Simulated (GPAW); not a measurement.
Crystal: HfTe3.

```
CELL_PARAMETERS angstrom
5.94675 0.00000 0.00000
0.00000 3.98451 0.00000
-1.41911 0.00000 10.32160
ATOMIC_POSITIONS crystal
Hf 0.71275 0.25000 0.84097
Hf 0.28725 0.75000 0.15903
Te 0.09764 0.25000 0.32667
Te 0.90236 0.75000 0.67333
Te 0.23738 0.25000 0.95047
Te 0.76262 0.75000 0.04953
Te 0.56135 0.25000 0.32003
Te 0.43865 0.75000 0.67997
```

The cell is a database's computed one.

Base run:

| Quantity | Value |
| --- | --- |
| Program | GPAW 26.7.0 |
| Functional | PBEsol |
| Potentials or basis | PAW data sets generated in the run's folder for this functional |
| Cutoff | 600 eV |
| Basis | pw |
| k mesh | 3 × 5 × 2 |
| Occupations | fermi-dirac, width 0.05 eV |
| Spin | no spin polarisation |

Its results: pressure -2.7 GPa; largest force 0.217 eV/Å.

The run is repeated on the same cell with these changes: functional from PBEsol to LDA; potentials or basis from PAW data sets generated in the run's folder for this functional to the program's PAW data sets (release 1.2.1) made for this functional. What comes out?

Pressure -4.3 GPa; largest force 0.228 eV/Å.

Caveats: this functional lacks dispersion, which binds the layers, so the pressure and a relaxed spacing across them are unreliable (some runs).

Not every run made on this cell is shown here.

Wall times with 8 atoms in the input: PBEsol band structure, 16 min on one thread of Arm Neoverse V2; LDA band structure, 19 min on one thread of Arm Neoverse V1. This isn't a like-for-like benchmark. The hosts were shared with other jobs.
